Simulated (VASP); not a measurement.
The system is TaSe2.

```xyz
3
Lattice="3.5098 0.0000 0.0000 -1.7549 3.0396 0.0000 0.0000 0.0000 6.5996" Properties=species:S:1:pos:R:3 pbc="T T T"
Ta    0.0000    0.0000    0.0000
Se    0.0000    2.0264    1.6275
Se    1.7549    1.0132    4.9721
```

The cell is a database's computed one.

- Program: VASP 6.6.1
- Task: relaxation of cell and atoms
- Functional: PBE
- Dispersion: rVV10
- Potentials or basis: VASP PAW PBE potentials, release 64 (Ta_pv, Se)
- Cutoff: 600 eV
- k mesh: 9 × 9 × 4
- Occupations: fermi-dirac, width 0.05 eV
- Spin: no spin polarisation

At the start: pressure 0.4 GPa; volume 23.47 Å³/atom.

Question: Where does the relaxation end?

Answer: Over 15 steps the energy falls by 10.6 meV/atom and the volume is 22.17 Å³/atom (-5.5 %); space group P-3m1 (No. 164, to 0.05 Å).

Step by step:
```tsv
step	energy change (eV)	largest force (eV/Å)	pressure (GPa)	volume (Å³)
1	0.0000	0.4082	0.39	70.41
2	-0.0086	0.0830	-1.87	70.98
3	-0.0100	0.0456	-1.27	70.83
4	-0.0185	0.0874	-0.15	69.34
5	-0.0186	0.0923	-0.01	69.17
6	-0.0202	0.0750	-0.07	68.96
7	-0.0245	0.0228	-0.23	68.35
8	-0.0295	0.0810	-0.46	67.11
9	-0.0308	0.0001	0.09	66.67
10	-0.0310	0.0282	0.28	66.51
11	-0.0314	0.0274	0.21	66.49
12	-0.0317	0.0254	0.07	66.45
13	-0.0317	0.0256	0.09	66.45
14	-0.0317	0.0045	-0.09	66.53
15	-0.0317	0.0071	-0.02	66.50
```

Final structure:
```xyz
3
Lattice="3.4679 0.0000 0.0000 -1.7340 3.0033 0.0000 0.0000 0.0000 6.3851" Properties=species:S:1:pos:R:3 pbc="T T T"
Ta    0.0000    0.0000    0.0000
Se    0.0000    2.0022    1.6725
Se    1.7340    1.0011    4.7126
```

The VASP run behind this (3 atoms in its input) took 19 min of wall time on one MPI rank of Intel Xeon Platinum 8375C (Ice Lake). Launch command: `mpirun -np 1 vasp_std > vasp.out`. The host was shared with other jobs, which can slow a run.
